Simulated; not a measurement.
**NaNbN2: what symmetry allows forces and stress to be**

```
Na Nb N
1.0
     1.53273    0.88492    5.84169
    -1.53273    0.88492    5.84169
     0.00000   -1.76985    5.84169
Na Nb N
1 1 2
Direct
  0.50000 0.50000 0.50000
  0.00000 0.00000 0.00000
  0.71962 0.71962 0.71962
  0.28038 0.28038 0.28038
```

Level of theory: DFT PBEsol, scalar-relativistic, plane waves, PAW.

Plane waves to 420 eV, a k mesh through Γ of 12×12×12 on the computed 4-atom cell and Gaussian smearing (0.02 eV); no spin polarisation.

This distorted cell has space group R-3m, with 12 operations.

Task: Without a calculation: in which directions can each atom feel a force?

Result: A force must be left unchanged by every operation that keeps its atom in place, so it lies in the space that those operations leave fixed. Atoms that the group maps onto each other feel forces of one size.
| atom | site symmetry | operations at the site | equivalent to atom | allowed force (Cartesian) |
| --- | --- | --- | --- | --- |
| Na1 | -3m | 12 | 1 | none |
| Nb2 | -3m | 12 | 2 | none |
| N3 | 3m | 6 | 3 | along (0.00, 0.00, 1.00) |
| N4 | 3m | 6 | 3 | along (0.00, 0.00, 1.00) |

That leaves 1 independent force component of 12. A relaxation in this cell that keeps the symmetry moves the atoms in these directions alone.

Task: And the stress tensor?

Result: It must be invariant under the point group, which leaves 2 independent components: yz, xz, xy vanish; xx = yy.

Task: Do the computed values obey this?

Result: Yes. Forces (eV/Å):
```
Na1  0.000  0.000  0.000
Nb2  0.000  0.000  0.000
N3   0.000  0.000  4.542
N4   0.000  0.000 -4.542
```

Stress (GPa, compression positive, xx yy zz yz xz xy): 26.96 26.96 16.10 0.00 0.00 0.00. The program imposes the same operations on density, forces and stress, so this confirms the analysis and is no independent test of the calculation.

The PBEsol single point behind this (4 atoms in its input) took 7 s (wall time) on one thread (processor not recorded). The program was a development build.
